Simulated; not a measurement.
## Trial inputs on MgPd

The reference input for the program (plane-wave DFT with PAW):

```yaml
crystal:
  lattice:
    - [3.15538393, 0.0, 0.0]
    - [0.0, 3.15538393, 0.0]
    - [0.0, 0.0, 3.15538393]
  atoms:
    - { symbol: Mg, position: [0.0, 0.0, 0.0] }
    - { symbol: Pd, position: [0.5, 0.5, 0.5] }
basis:
  ecutwfc: 420
kpoints:
  mp_grid: { grid: [8, 8, 8] }
hamiltonian:
  xc: pbe
scf:
  occupations: { method: gaussian, width: 0.1 }
output:
  forces: true
  stress: true
  eigenvalues: true
```

Command:

```bash
dft run input.yaml --threads 1 --pin off --max-ram 1331MiB --backend cpu --events-out ev --progress --plain --runs-dir out
```

The run converges in 6 SCF iterations on 35 irreducible k-points: pressure 3.21 GPa, no gap.

Settings here are deliberately varied, not converged. Each trial's input is given as a difference from the reference's; energies are extrapolated to zero smearing where there is one, and pressure is positive in compression. Charged cells sit in a uniform background, and their pressures hang on that convention.

**Question.** Trial 1:

```diff
 basis:
-  ecutwfc: 420
+  ecutwfc: "30 Ry"
 scf:
+  mixing: { algorithm: msr1, preconditioner: kerker }
+  max_iter: 93
+accuracy: low
```

How does this run end?

**Answer.** The run converges in 6 SCF iterations on 35 irreducible k-points: energy 0.11 meV per atom above the reference, pressure 3.21 GPa, no gap. It warns that the cutoff lies under the recommended one, 420 eV for these potentials.

**Question.** Trial 2:

```diff
+total_charge: 0.1
```

What does the program give?

**Answer.** The run converges in 6 SCF iterations on 35 irreducible k-points: pressure 3.94 GPa (with the neutralising background of the charged cell), no gap.

**Question.** Trial 3:

```diff
 scf:
-  occupations: { method: gaussian, width: 0.1 }
+  occupations: { method: tetrahedron }
```

How does this run end?

**Answer.** The run converges in 5 SCF iterations on 35 irreducible k-points: energy 16.2 meV per atom below the reference, pressure 2.60 GPa, no gap. It warns that the printed bands weren't solved further after the SCF; that forces and stress under tetrahedra may miss the energy's slope.

**Question.** Trial 4:

```diff
 kpoints:
-  mp_grid: { grid: [8, 8, 8] }
+  mp_grid: { kspacing: 1.5 }
 hamiltonian:
+  dispersion: true
 scf:
-  occupations: { method: gaussian, width: 0.1 }
+  occupations: { method: gaussian, width: 0.056 }
+  max_iter: 78
 output:
+  efg: {}
```

What does the program give?

**Answer.** The program refuses the input:

```text
Error: YAML parse error: error: line 15 column 15: hamiltonian.dispersion: expected `none`, `rvv10`, `d3bj`, `d3bjatm`, `d4` or a map `{method: …, s8: …, a1: …, a2_bohr: …}` (numbers without units, a2 in bohr) or `{method: …, functional: …}`, got a boolean
```

Next try, with these keys changed back:

```diff
 hamiltonian:
-  dispersion: true
```

The run converges in 7 SCF iterations on 4 irreducible k-points: energy 800 meV per atom above the reference, pressure 12.85 GPa, no gap. It warns that field gradients leave spin–orbit coupling out.

**Question.** Trial 5:

```diff
 kpoints:
-  mp_grid: { grid: [8, 8, 8] }
+  mp_grid: { grid: [2, 2, 2], shift: [0.5, 0.5, 0] }
 scf:
+  mixing: { algorithm: broyden, ndim: 20 }
+  max_iter: 87
```

What happens?

**Answer.** The run converges in 7 SCF iterations on 2 irreducible k-points: energy 148 meV per atom above the reference, pressure 2.96 GPa. It warns that the mesh lowers the symmetry.

**Question.** Trial 6 (volume scaled):

```diff
 crystal:
   lattice:
-    - [3.15538393, 0.0, 0.0]
-    - [0.0, 3.15538393, 0.0]
-    - [0.0, 0.0, 3.15538393]
+    - [3.3058627797, 0.0, 0.0]
+    - [0.0, 3.3058627797, 0.0]
+    - [0.0, 0.0, 3.3058627797]
+total_charge: 0.1
 basis:
-  ecutwfc: 420
+  ecutwfc: 250
 kpoints:
-  mp_grid: { grid: [8, 8, 8] }
+  mp_grid: { grid: [9, 6, 2], shift: [0.5, 0.5, 0] }
 scf:
+  max_iter: 20
```

What happens?

**Answer.** The run converges in 7 SCF iterations on 30 irreducible k-points: pressure -5.19 GPa (with the neutralising background of the charged cell) (unreliable at so low a cutoff), no gap. It warns that the cutoff lies under the recommended one, 420 eV for these potentials; that the mesh lowers the symmetry.

**Question.** Trial 7:

```diff
 kpoints:
-  mp_grid: { grid: [8, 8, 8] }
+  mp_grid: { grid: [5, 8, 1] }
 hamiltonian:
-  xc: pbe
+  xc: revpbe
 output:
-  eigenvalues: true
+  eigenvalues: false
```

How does this run end?

**Answer.** The run converges in 6 SCF iterations on 15 irreducible k-points: pressure -1.13 GPa. It warns that the mesh lowers the symmetry.

**Question.** Trial 8:

```diff
 basis:
-  ecutwfc: 420
+  ecutwfc: 300
 kpoints:
+  band_path: { path: [VBM, CBM], npoints: 5 }
 hamiltonian:
-  xc: pbe
+  xc: blyp
 scf:
+  eigensolver: { real_solve: false }
+  convergence: { dr2_threshold: "1e-5 eV" }
+  max_iter: 94
```

What happens?

**Answer.** The run converges in 6 SCF iterations on 35 irreducible k-points: pressure 6.73 GPa, no gap. It warns that the cutoff lies under the recommended one, 420 eV for these potentials; that the SCF threshold is loose for the forces; that the SCF threshold is loose for the stress.

Wall time of the runs with 2 atoms in the input, where recorded: PBE single point (7 runs), 0.79 to 2.3 s each; revPBE single point, 1.7 s; BLYP single point, 5.4 s. They ran on one thread (processor not recorded). This isn't a like-for-like benchmark. The program was a development build.
